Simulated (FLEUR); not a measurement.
Crystal: HgI2.

```
CELL_PARAMETERS angstrom
2.36680 -3.70415 0.00000
2.36680 3.70415 0.00000
0.00000 0.00000 13.94300
ATOMIC_POSITIONS crystal
Hg 0.34140 0.65860 0.50390
Hg 0.65860 0.34140 0.00390
I 0.59310 0.40690 0.37110
I 0.40690 0.59310 0.87110
I 0.08940 0.91060 0.63680
I 0.91060 0.08940 0.13680
```

| Item | Value |
| --- | --- |
| Program | FLEUR MaX-R8.1 (later development tree) |
| Task | single point |
| Functional | PBEsol |
| Potentials or basis | all-electron |
| Basis | FLAPW |
| Kmax | 4.47 1/bohr |
| k mesh | 7 × 7 × 2 |
| Occupations | fermi-dirac, width 0.05 eV |
| Spin | no spin polarisation |
| Gmax | 13.9 1/bohr |
| Muffin-tin radii | Hg 2.19, I 2.32 bohr |
| lmax | Hg 9, I 9 |
| lnonsphr | Hg 9, I 9 |
| Local orbitals a species | Hg 5, I 6 |
| Max iterations | 60 |
| Mixing factor | 0.05 |
| Mixer | Anderson |
| Mixer history | 15 |

On this cell: largest force 0.099 eV/Å; band gap on the k mesh 2.03 eV, indirect (least direct gap 2.20 eV).

The same run follows on a disturbed copy (atoms moved at random, drawn with an rms of 0.05 Å):

```
Hg I
1.0
     2.36680   -3.70415    0.00000
     2.36680    3.70415    0.00000
     0.00000    0.00000   13.94300
Hg I
2 4
Direct
  0.33070 0.65134 0.50083
  0.66746 0.33752 0.00416
  0.59426 0.41739 0.37130
  0.41276 0.60035 0.87183
  0.07489 0.91294 0.63680
  0.91105 0.09631 0.13823
```

What does the disturbed cell give?

The energy moves by +6.2 meV/atom; largest force 0.918 eV/Å; band gap on the k mesh 2.01 eV, indirect (least direct gap 2.16 eV).

Forces on the atoms (eV/Å):
```
Hg  -0.006  0.606  0.690
Hg   0.003  0.370 -0.404
I   -0.006 -0.397 -0.338
I   -0.009 -0.063  0.174
I    0.013 -0.256 -0.348
I    0.005 -0.261  0.227
```

Caveats: spin-orbit coupling is left out, which moves the levels of the heavy elements; an odd mesh through Γ misses points on the zone boundary, where band edges often lie.

Cost: of two timed runs behind this (PBEsol single point; inputs of 6 atoms), the shorter took 22 min of wall time and the longer 47 min, on 4 MPI ranks of Intel Xeon 6975P-C (Granite Rapids). Launch command: `inpgen -f crystal.txt -profile fastHighL; mpirun -n 4 fleur_MPI -pe_per_kpt 1`. The hosts were shared with other jobs, which can slow a run.
